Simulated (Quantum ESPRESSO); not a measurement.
# HgS (F-43m) in Quantum ESPRESSO: notebook

The runs below take HgS through single point, equation of state, with HCTH.

All numbers are computed with Quantum ESPRESSO 7.5; they aren't measurements. Logs are shortened: lines on timing, memory, paths and dates and some standing lists are left out, and cuts for length are marked.

## 1. Starting point

The structure is cubic, space group F-43m (No. 216). Conventional cell: a = 5.852 Å, b = 5.852 Å, c = 5.852 Å, α = 90.00°, β = 90.00°, γ = 90.00°. Hg (site symmetry -43m) has 4 S at 2.53 Å as nearest neighbours. S (site symmetry -43m) has 4 Hg at 2.53 Å as nearest neighbours.

Measurements of this composition are mostly on another form, of space group No. 152.

## 2. Single point, HCTH, 23.54 Å³/atom

The input, pw.in:

```
&CONTROL
  calculation = 'scf'
  prefix = 'pwscf'
  outdir = './tmp'
  pseudo_dir = './pseudo'
  tprnfor = .true.
  tstress = .true.
  disk_io = 'nowf'
/
&SYSTEM
  ibrav = 0
  nat = 2
  ntyp = 2
  ecutwfc = 66
  nbnd = 20
  input_dft = 'XC-000I-000I-162L-000I-000I-000I'
  occupations = 'smearing'
  smearing = 'fd'
  degauss = 0.00367493
/
&ELECTRONS
  conv_thr = 4d-10
  electron_maxstep = 120
  mixing_beta = 0.5
/
ATOMIC_SPECIES
Hg   200.5920 Hg.upf
S     32.0600 S.upf
CELL_PARAMETERS angstrom
   0.0000000000    2.8661220162    2.8661220162
   2.8661220162    0.0000000000    2.8661220162
   2.8661220162    2.8661220162    0.0000000000
ATOMIC_POSITIONS crystal
Hg     0.0000000000    0.0000000000    0.0000000000
S      0.7500000000    0.7500000000    0.7500000000
K_POINTS automatic
8 8 8 0 0 0
```

Potentials or basis: PseudoDojo 0.4.1 SR PBE standard.

Launch:

```console
$ OMP_NUM_THREADS=1 pw.x -in pw.in > pw.out
```

pw.out:

```text
This program is part of the open-source Quantum ESPRESSO suite
     for quantum simulation of materials; please cite
         "P. Giannozzi et al., J. Phys.:Condens. Matter 21 395502 (2009);
         "P. Giannozzi et al., J. Phys.:Condens. Matter 29 465901 (2017);
         "P. Giannozzi et al., J. Chem. Phys. 152 154105 (2020);
     in publications or presentations arising from this work. More details at

     IMPORTANT: XC functional enforced from input :
     Exchange-correlation= XC-000I-000I-162L-000I-000I-000I
                           (   0   0   0 162   0   0   0)
     Any further DFT definition will be discarded
     Please, verify this is what you really want

     Message from routine setup:
     using ibrav=0 with symmetry is DISCOURAGED, use correct ibrav instead

     G-vector sticks info
     --------------------
     sticks:   dense  smooth     PW     G-vecs:    dense   smooth      PW
     Sum        1069    1069    313                23049    23049    3719

     Using Slab Decomposition

     bravais-lattice index     =            0
     lattice parameter (alat)  =       7.6596  a.u.
     unit-cell volume          =     317.7683 (a.u.)^3
     number of atoms/cell      =            2
     number of atomic types    =            2
     number of electrons       =        26.00
     number of Kohn-Sham states=           20
     kinetic-energy cutoff     =      66.0000  Ry
     charge density cutoff     =     264.0000  Ry
     scf convergence threshold =      4.0E-10
     mixing beta               =       0.5000
     number of iterations used =            8  plain     mixing
     Exchange-correlation= XC-000I-000I-162L-000I-000I-000I
                           (   0   0   0 162   0   0   0)

     celldm(1)=   7.659643  celldm(2)=   0.000000  celldm(3)=   0.000000
     celldm(4)=   0.000000  celldm(5)=   0.000000  celldm(6)=   0.000000

     crystal axes: (cart. coord. in units of alat)
               a(1) = (   0.000000   0.707107   0.707107 )
               a(2) = (   0.707107   0.000000   0.707107 )
               a(3) = (   0.707107   0.707107   0.000000 )

     reciprocal axes: (cart. coord. in units 2 pi/alat)
               b(1) = ( -0.707107  0.707107  0.707107 )
               b(2) = (  0.707107 -0.707107  0.707107 )
               b(3) = (  0.707107  0.707107 -0.707107 )

     PseudoPot. # 1 for Hg read from file:
     Hg.upf
     Pseudo is Norm-conserving + core correction, Zval = 20.0
     Generated using ONCVPSP code by D. R. Hamann
     Using radial grid of 1262 points,  7 beta functions with:
                l(1) =   0
                l(2) =   0
                l(3) =   1
                l(4) =   1
                l(5) =   2
                l(6) =   2
                l(7) =   3

     PseudoPot. # 2 for S  read from file:
     S.upf
     Pseudo is Norm-conserving + core correction, Zval =  6.0
     Generated using ONCVPSP code by D. R. Hamann
     Using radial grid of 1146 points,  6 beta functions with:
                l(1) =   0
                l(2) =   0
                l(3) =   1
                l(4) =   1
                l(5) =   2
                l(6) =   2

     atomic species   valence    mass     pseudopotential
     Hg               20.00   200.59200     Hg( 1.00)
     S                 6.00    32.06000     S ( 1.00)

     24 Sym. Ops. (no inversion) found

   Cartesian axes

     site n.     atom                  positions (alat units)
         1        Hg     tau(   1) = (   0.0000000   0.0000000   0.0000000  )
         2        S      tau(   2) = (   1.0606602   1.0606602   1.0606602  )

     number of k points=    29  Fermi-Dirac smearing, width (Ry)=  0.0037
                       cart. coord. in units 2pi/alat
        k(    1) = (   0.0000000   0.0000000   0.0000000), wk =   0.0039062
        k(    2) = (   0.0883883   0.0883883  -0.0883883), wk =   0.0312500
        k(    3) = (   0.1767767   0.1767767  -0.1767767), wk =   0.0312500
        k(    4) = (   0.2651650   0.2651650  -0.2651650), wk =   0.0312500
        k(    5) = (  -0.3535534  -0.3535534   0.3535534), wk =   0.0156250
        k(    6) = (   0.1767767   0.0000000   0.0000000), wk =   0.0234375
[... 21 lines left out ...]
        k(   28) = (  -0.7071068   0.1767767  -0.0000000), wk =   0.0468750
        k(   29) = (  -0.7071068   0.3535534   0.0000000), wk =   0.0234375

     Dense  grid:    23049 G-vectors     FFT dimensions: (  40,  40,  40)

     WARNING: libxc functional with ID  162 depends
      on external parameters: check the user_guide of
      QE if you need to modify them or to check their
      default values.

     Initial potential from superposition of free atoms

     starting charge      25.9999, renormalised to      26.0000
     Starting wfcs are   14 randomized atomic wfcs +    6 random wfcs

     Self-consistent Calculation

     iteration #  1     ecut=    66.00 Ry     beta= 0.50
     Davidson diagonalization with overlap
     ethr =  1.00E-02,  avg # of iterations =  6.4

     Threshold (ethr) on eigenvalues was too large:
     Diagonalizing with lowered threshold

     Davidson diagonalization with overlap
     ethr =  3.88E-04,  avg # of iterations =  2.1

     total energy              =    -357.38411590 Ry
     estimated scf accuracy    <       0.10011938 Ry

     iteration #  2     ecut=    66.00 Ry     beta= 0.50
     Davidson diagonalization with overlap
     ethr =  3.85E-04,  avg # of iterations =  2.2

     total energy              =    -357.40632296 Ry
     estimated scf accuracy    <       0.00697034 Ry

     iteration #  3     ecut=    66.00 Ry     beta= 0.50
     Davidson diagonalization with overlap
     ethr =  2.68E-05,  avg # of iterations =  4.0

     total energy              =    -357.40760255 Ry
     estimated scf accuracy    <       0.00078292 Ry

     iteration #  4     ecut=    66.00 Ry     beta= 0.50
     Davidson diagonalization with overlap
     ethr =  3.01E-06,  avg # of iterations =  3.7

     total energy              =    -357.40766181 Ry
     estimated scf accuracy    <       0.00010601 Ry

     iteration #  5     ecut=    66.00 Ry     beta= 0.50
     Davidson diagonalization with overlap
     ethr =  4.08E-07,  avg # of iterations =  1.1

     total energy              =    -357.40766660 Ry
[... 47 lines left out ...]

  -105.9705 -54.2258 -54.2248 -54.2248  -3.8658   1.8275   1.8275   2.6621
     2.6621   3.0584   3.4168   8.1710   8.1710  11.0249  16.1322  16.1322
    16.5497  19.8302  21.3380  21.3380

          k = 0.1768 0.0000 0.0000 (  2850 PWs)   bands (ev):

  -105.9705 -54.2248 -54.2247 -54.2247  -4.3422   1.6041   1.6844   1.6844
     2.5503   2.6102   7.7496   8.8029   8.8029  10.5822  14.5239  15.8282
    15.8282  19.3976  20.8532  21.2563

          k = 0.2652 0.0884-0.0884 (  2867 PWs)   bands (ev):

  -105.9705 -54.2251 -54.2248 -54.2247  -4.1778   1.6643   1.7797   1.8023
     2.5359   2.6347   6.6128   8.3785   8.4348  11.2834  14.2820  16.1087
    16.3230  18.9599  20.6242  21.7901

          k = 0.3536 0.1768-0.1768 (  2879 PWs)   bands (ev):

  -105.9705 -54.2255 -54.2248 -54.2248  -3.9682   1.7823   1.8628   2.1005
     2.5994   2.6651   5.1204   7.9751   8.0326  11.6263  14.9145  16.1165
    16.5620  19.5865  20.9277  21.2727

          k =-0.2652-0.4419 0.4419 (  2883 PWs)   bands (ev):

  -105.9705 -54.2257 -54.2249 -54.2249  -3.8382   1.8371   1.8903   2.5254
     2.6684   2.9459   3.7876   7.5936   7.9497  11.6697  15.4037  16.4818
    16.6290  20.1959  21.3489  21.3511

          k =-0.1768-0.3536 0.3536 (  2884 PWs)   bands (ev):

  -105.9705 -54.2257 -54.2249 -54.2248  -3.8677   1.8440   1.8647   2.4845
     2.6131   2.7571   4.1928   7.4786   8.1819  11.6557  15.5798  16.2966
    16.3415  20.4171  20.6796  21.5694

          k =-0.0884-0.2652 0.2652 (  2874 PWs)   bands (ev):

  -105.9705 -54.2254 -54.2249 -54.2247  -4.0385   1.7886   1.8024   1.9719
     2.5564   2.6590   5.6110   7.7231   8.6042  11.5011  15.1655  15.8298
    16.1297  19.5364  20.8111  21.3661

          k = 0.0000-0.1768 0.1768 (  2862 PWs)   bands (ev):

  -105.9705 -54.2250 -54.2248 -54.2247  -4.2462   1.6896   1.6930   1.7455
     2.5532   2.6134   6.9545   8.3470   8.9764  10.9060  14.7440  15.7534
    15.9002  19.5739  20.2991  21.7291

          k = 0.3536 0.0000 0.0000 (  2858 PWs)   bands (ev):

  -105.9705 -54.2252 -54.2248 -54.2248  -4.0688   1.6493   1.8965   1.8965
     2.5059   2.6716   6.3716   7.8958   7.8958  11.9111  13.4408  17.0405
    17.0405  17.9630  20.7367  23.6009

          k = 0.4419 0.0884-0.0884 (  2878 PWs)   bands (ev):

  -105.9705 -54.2255 -54.2250 -54.2249  -3.8995   1.7536   2.0082   2.0536
     2.5950   2.7005   5.3906   7.3619   7.5127  12.3565  13.5507  16.8175
    17.5393  18.8274  20.8916  23.5403

          k =-0.1768-0.5303 0.5303 (  2880 PWs)   bands (ev):

  -105.9705 -54.2256 -54.2251 -54.2250  -3.7700   1.8593   2.0498   2.2984
     2.6903   2.9487   4.2571   6.7843   7.4349  12.5040  14.3286  16.8031
    17.4245  19.6719  21.3343  22.4779

          k =-0.0884-0.4419 0.4419 (  2887 PWs)   bands (ev):

  -105.9705 -54.2256 -54.2252 -54.2249  -3.7579   1.8859   2.0122   2.5051
     2.6205   3.0142   4.0137   6.4499   7.7118  12.5272  14.8224  16.8426
    17.0531  19.7539  20.5648  22.5856

          k = 0.0000-0.3536 0.3536 (  2878 PWs)   bands (ev):

  -105.9705 -54.2255 -54.2251 -54.2248  -3.8696   1.8721   1.9073   2.2742
     2.5588   2.7288   4.8963   6.7050   8.1925  12.2803  15.2375  15.7658
    16.6045  19.6908  21.4439  22.2744

          k = 0.5303-0.0000 0.0000 (  2886 PWs)   bands (ev):

  -105.9705 -54.2256 -54.2250 -54.2250  -3.7875   1.7503   2.1560   2.1560
     2.6853   2.7340   4.9832   7.0622   7.0622  12.5838  12.9164  17.7967
    18.6668  18.6668  20.6170  23.9183

          k =-0.0884-0.6187 0.6187 (  2883 PWs)   bands (ev):

  -105.9705 -54.2257 -54.2251 -54.2251  -3.6995   1.8242   2.2163   2.2483
     2.7314   3.0280   4.2766   6.5939   6.9308  12.7032  13.2797  17.6951
    18.7506  19.5242  21.1628  22.5457

          k = 0.0000-0.5303 0.5303 (  2882 PWs)   bands (ev):

  -105.9705 -54.2256 -54.2253 -54.2250  -3.6881   1.8906   2.1601   2.3714
     2.6712   3.3321   3.8444   6.1552   7.1988  12.7711  14.1430  17.7053
    17.9608  18.8370  21.0720  22.9012

          k =-0.7071 0.0000 0.0000 (  2874 PWs)   bands (ev):

  -105.9705 -54.2258 -54.2251 -54.2251  -3.6696   1.7828   2.2840   2.2840
     2.7601   3.1031   4.0970   6.7204   6.7204  12.6469  12.8291  18.1419
    19.9366  19.9366  20.5664  22.2927

          k = 0.3536 0.1768 0.0000 (  2865 PWs)   bands (ev):

  -105.9705 -54.2253 -54.2249 -54.2248  -4.0104   1.7505   1.8756   1.9633
     2.5441   2.6752   5.7988   7.4583   8.2284  11.9717  14.2169  16.0387
    16.9058  18.9508  20.9639  22.8451

          k =-0.2652-0.4419 0.6187 (  2876 PWs)   bands (ev):

  -105.9705 -54.2256 -54.2251 -54.2249  -3.8404   1.8671   1.9378   2.2788
     2.6370   2.7575   4.6531   6.9175   7.8403  12.3572  14.8535  15.7773
    17.3500  19.5482  21.5999  22.1834

          k =-0.1768-0.3536 0.5303 (  2892 PWs)   bands (ev):

  -105.9705 -54.2257 -54.2251 -54.2249  -3.7695   1.8901   1.9719   2.5074
     2.6198   3.1237   3.8043   6.7918   7.6318  12.4257  15.0318  16.1111
    17.5516  19.6970  21.2925  21.9768

          k =-0.1768-0.5303 0.7071 (  2870 PWs)   bands (ev):

  -105.9705 -54.2256 -54.2251 -54.2250  -3.7705   1.8522   2.0638   2.2251
     2.6977   2.8238   4.6887   6.7271   7.2139  12.7712  13.6921  16.6004
    18.5561  18.9800  21.4758  22.6638

          k =-0.0884-0.4419 0.6187 (  2878 PWs)   bands (ev):

  -105.9705 -54.2256 -54.2253 -54.2250  -3.7004   1.9301   2.0963   2.3939
     2.6277   3.2384   3.9800   6.2977   7.0748  12.9877  14.3953  16.5003
    18.0432  19.4545  21.6267  22.2532

          k = 0.0000-0.3536 0.5303 (  2870 PWs)   bands (ev):

  -105.9705 -54.2255 -54.2253 -54.2250  -3.7295   1.9413   2.0277   2.4720
     2.5819   3.0516   4.1684   6.2345   7.3846  12.9236  14.8744  15.8871
    18.0644  19.2682  21.0103  22.9035

          k =-0.7071 0.1768-0.0000 (  2886 PWs)   bands (ev):

  -105.9705 -54.2257 -54.2252 -54.2251  -3.6707   1.8778   2.1954   2.3196
     2.6974   3.2967   3.9421   6.4622   6.7332  12.9530  13.5273  17.7493
    18.0005  20.1566  21.5904  22.2825

          k =-0.7071 0.3536 0.0000 (  2872 PWs)   bands (ev):

  -105.9705 -54.2255 -54.2254 -54.2251  -3.6718   1.9799   2.1277   2.4683
     2.5162   3.4851   3.7899   6.2036   6.7441  13.2949  14.7301  16.2747
    17.3566  20.3639  22.2208  22.2299

     the Fermi energy is     9.2798 ev

!    total energy              =    -357.40766703 Ry
     estimated scf accuracy    <          2.5E-10 Ry
     smearing contrib. (-TS)   =      -0.00004358 Ry
     internal energy E=F+TS    =    -357.40762345 Ry

     The total energy is F=E-TS. E is the sum of the following terms:
     one-electron contribution =    -195.61727885 Ry
     hartree contribution      =     104.43906924 Ry
     xc contribution           =     -63.92241787 Ry
     ewald contribution        =    -202.30699598 Ry

     convergence has been achieved in   8 iterations

     Forces acting on atoms (cartesian axes, Ry/au):

     atom    1 type  1   force =     0.00000000    0.00000000    0.00000000
     atom    2 type  2   force =    -0.00000000   -0.00000000   -0.00000000

     Total force =     0.000000     Total SCF correction =     0.000000

     Computing stress (Cartesian axis) and pressure

          total   stress  (Ry/bohr**3)                   (kbar)     P=      111.33
   0.00075684   0.00000000   0.00000000          111.33        0.00        0.00
   0.00000000   0.00075684  -0.00000000            0.00      111.33       -0.00
  -0.00000000  -0.00000000   0.00075684           -0.00       -0.00      111.33

=------------------------------------------------------------------------------=
   JOB DONE.
=------------------------------------------------------------------------------=
```

It took 18 s on 1 thread of AMD EPYC 7B13 (Zen 3), shared host; peak memory 0.09 GiB.

Results:

```
Free energy            : -4862.7790 eV
Pressure               : 11.1 GPa
Band gap on the k mesh : none (metal or under the smearing width)
```

Caveat: the potentials were made for another functional, which shifts forces and pressure.

## 3. Single point, HCTH, 24.05 Å³/atom

pw.in, as its differences from that of step 2:

```diff
@@ -29,5 +29,5 @@
 CELL_PARAMETERS angstrom
-   0.0000000000    2.8661220162    2.8661220162
-   2.8661220162    0.0000000000    2.8661220162
-   2.8661220162    2.8661220162    0.0000000000
+   0.0000000000    2.8863066391    2.8863066391
+   2.8863066391    0.0000000000    2.8863066391
+   2.8863066391    2.8863066391    0.0000000000
 ATOMIC_POSITIONS crystal
```

Potentials or basis: PseudoDojo 0.4.1 SR PBE standard.

Launch:

```console
$ OMP_NUM_THREADS=1 pw.x -in pw.in > pw.out
```

It took 19 s on 1 thread of AMD EPYC 7B13 (Zen 3), shared host; peak memory 0.09 GiB.

The run converged. Its results:

```yaml
Free_energy: -4862.8429 eV
Pressure: 9.3 GPa
Band_gap_on_the_k_mesh: none (metal or under the smearing width)
```

Caveat: the potentials were made for another functional, which shifts forces and pressure.

## 4. Single point, HCTH, 24.55 Å³/atom

pw.in, as its differences from that of step 3:

```diff
@@ -29,5 +29,5 @@
 CELL_PARAMETERS angstrom
-   0.0000000000    2.8863066391    2.8863066391
-   2.8863066391    0.0000000000    2.8863066391
-   2.8863066391    2.8863066391    0.0000000000
+   0.0000000000    2.9062128311    2.9062128311
+   2.9062128311    0.0000000000    2.9062128311
+   2.9062128311    2.9062128311    0.0000000000
 ATOMIC_POSITIONS crystal
```

Launch:

```console
$ OMP_NUM_THREADS=1 pw.x -in pw.in > pw.out
```

It took 27 s on 1 thread of AMD EPYC 7B13 (Zen 3), shared host; peak memory 0.09 GiB.

The run converged. Its results:

```
Free energy            : -4862.8959 eV
Pressure               : 7.6 GPa
Band gap on the k mesh : none (metal or under the smearing width)
```

Caveat: the potentials were made for another functional, which shifts forces and pressure.

## 5. Single point, HCTH, 25.05 Å³/atom

pw.in, as its differences from that of step 4:

```diff
@@ -29,5 +29,5 @@
 CELL_PARAMETERS angstrom
-   0.0000000000    2.9062128311    2.9062128311
-   2.9062128311    0.0000000000    2.9062128311
-   2.9062128311    2.9062128311    0.0000000000
+   0.0000000000    2.9258500000    2.9258500000
+   2.9258500000    0.0000000000    2.9258500000
+   2.9258500000    2.9258500000    0.0000000000
 ATOMIC_POSITIONS crystal
```

Launch:

```console
$ OMP_NUM_THREADS=1 pw.x -in pw.in > pw.out
```

It took 29 s on 1 thread of AMD EPYC 7B13 (Zen 3), shared host; peak memory 0.1 GiB.

Results (log left out):

```
Free energy            : -4862.9391 eV
Pressure               : 6.2 GPa
Band gap on the k mesh : none (metal or under the smearing width)
```

Caveat: the potentials were made for another functional, which shifts forces and pressure.

## 6. Single point, HCTH, 25.55 Å³/atom

pw.in, as its differences from that of step 5:

```diff
@@ -29,5 +29,5 @@
 CELL_PARAMETERS angstrom
-   0.0000000000    2.9258500000    2.9258500000
-   2.9258500000    0.0000000000    2.9258500000
-   2.9258500000    2.9258500000    0.0000000000
+   0.0000000000    2.9452270548    2.9452270548
+   2.9452270548    0.0000000000    2.9452270548
+   2.9452270548    2.9452270548    0.0000000000
 ATOMIC_POSITIONS crystal
```

Potentials or basis: PseudoDojo 0.4.1 SR PBE standard.

Launch:

```console
$ OMP_NUM_THREADS=1 pw.x -in pw.in > pw.out
```

Run time: 35 s. Hardware: 1 thread of AMD EPYC 7B13 (Zen 3), shared host; peak memory 0.09 GiB.

The run converged. Its results:

* Free energy: -4862.9734 eV
* Pressure: 4.8 GPa
* Band gap on the k mesh: none (metal or under the smearing width)

Caveat: the potentials were made for another functional, which shifts forces and pressure.

## 7. Single point, HCTH, 26.05 Å³/atom

pw.in, as its differences from that of step 6:

```diff
@@ -29,5 +29,5 @@
 CELL_PARAMETERS angstrom
-   0.0000000000    2.9452270548    2.9452270548
-   2.9452270548    0.0000000000    2.9452270548
-   2.9452270548    2.9452270548    0.0000000000
+   0.0000000000    2.9643524417    2.9643524417
+   2.9643524417    0.0000000000    2.9643524417
+   2.9643524417    2.9643524417    0.0000000000
 ATOMIC_POSITIONS crystal
```

Launch:

```console
$ OMP_NUM_THREADS=1 pw.x -in pw.in > pw.out
```

It took 28 s on 1 thread of AMD EPYC 7B13 (Zen 3), shared host; peak memory 0.1 GiB.

Results (log left out):

| Quantity | Value |
| --- | --- |
| Free energy | -4862.9998 eV |
| Pressure | 3.6 GPa |
| Band gap on the k mesh | none (metal or under the smearing width) |

Caveat: the potentials were made for another functional, which shifts forces and pressure.

## 8. Single point, HCTH, 26.55 Å³/atom

pw.in, as its differences from that of step 7:

```diff
@@ -29,5 +29,5 @@
 CELL_PARAMETERS angstrom
-   0.0000000000    2.9643524417    2.9643524417
-   2.9643524417    0.0000000000    2.9643524417
-   2.9643524417    2.9643524417    0.0000000000
+   0.0000000000    2.9832341765    2.9832341765
+   2.9832341765    0.0000000000    2.9832341765
+   2.9832341765    2.9832341765    0.0000000000
 ATOMIC_POSITIONS crystal
```

Launch:

```console
$ OMP_NUM_THREADS=1 pw.x -in pw.in > pw.out
```

Wall time 31 s (1 thread of AMD EPYC 7B13 (Zen 3), shared host); peak memory 0.1 GiB.

It converged, with:

| Quantity | Value |
| --- | --- |
| Free energy | -4863.0191 eV |
| Pressure | 2.5 GPa |
| Band gap on the k mesh | none (metal or under the smearing width) |

Caveat: the potentials were made for another functional, which shifts forces and pressure.

## 9. Equation of state, HCTH

Potentials or basis: PseudoDojo 0.4.1 SR PBE standard.

This step only gathers the single runs of the series.

Results:

```
Equilibrium volume : 28.00 Å³/atom (rough: see the caveat)
Bulk modulus       : 42 GPa (rough)
```

Energy against volume, from the lowest point:
```
volume (Å³/atom)  energy (meV/atom)
          23.544             120.05
          24.045              88.11
          24.546              61.61
          25.047              40.04
          25.548              22.87
          26.049               9.66
          26.550               0.00
```

Caveat: the potentials were made for another functional, which shifts forces and pressure; the minimum lies near or beyond the end of the volumes run. The run has no spin-orbit coupling, so splittings on Hg are missing.
